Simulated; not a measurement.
## CdTe: random displacements

These are results of an electronic-structure code, DFT PBE, scalar-relativistic, plane waves, PAW, not measurements. Settings: plane waves to 420 eV, k-mesh 8×8×4 (Γ-centred), Gaussian smearing 0.05 eV. Spin–orbit coupling is left out, which matters for the heavy elements here. No spin polarisation. Energies are free energies at this smearing, counted from the undisturbed cell; pressure is positive in compression.

Reference structure (relaxed at this level; this wurtzite form isn't the usual structure):

```xyz
4
Lattice="2.3383 -4.0466 0.0000 2.3383 4.0466 0.0000 0.0000 0.0000 7.6666" Properties=species:S:1:pos:R:3 pbc="T T T"
Cd    2.3383   -2.7008    0.0018
Cd    2.3383    2.7008    3.8351
Te    2.3383    2.6942    6.7065
Te    2.3383   -2.6942    2.8732
```

The atoms are displaced (Å, in the unstrained cell):

| atom | ux | uy | uz |
| --- | --- | --- | --- |
| Cd1 | 0.024 | -0.224 | 0.026 |
| Cd2 | -0.147 | 0.112 | 0.091 |
| Te3 | -0.160 | 0.156 | -0.093 |
| Te4 | 0.282 | -0.043 | -0.024 |

Strain (Voigt, engineering shear): (0.1617, 0.1121, 0.0603, -0.0783, -0.0268, 0.0109).

Question: What are the energy change, the stress and the forces?

Answer: ΔE = 331.5 meV/atom; stress (xx, yy, zz, yz, xz, xy; compression positive) (-3.56, -3.38, -3.19, 0.99, 0.13, -0.68) GPa; gap on the mesh 0.23 eV.
```csv
atom,Fx (eV/Å),Fy,Fz
Cd1,0.18,0.46,0.38
Cd2,0.04,0.18,-0.28
Te3,0.03,-0.58,0.05
Te4,-0.25,-0.06,-0.15
```

Cost: 1 run of about 1.8 core-minutes, on Intel Xeon Processor @ 2.70GHz (shared hosts).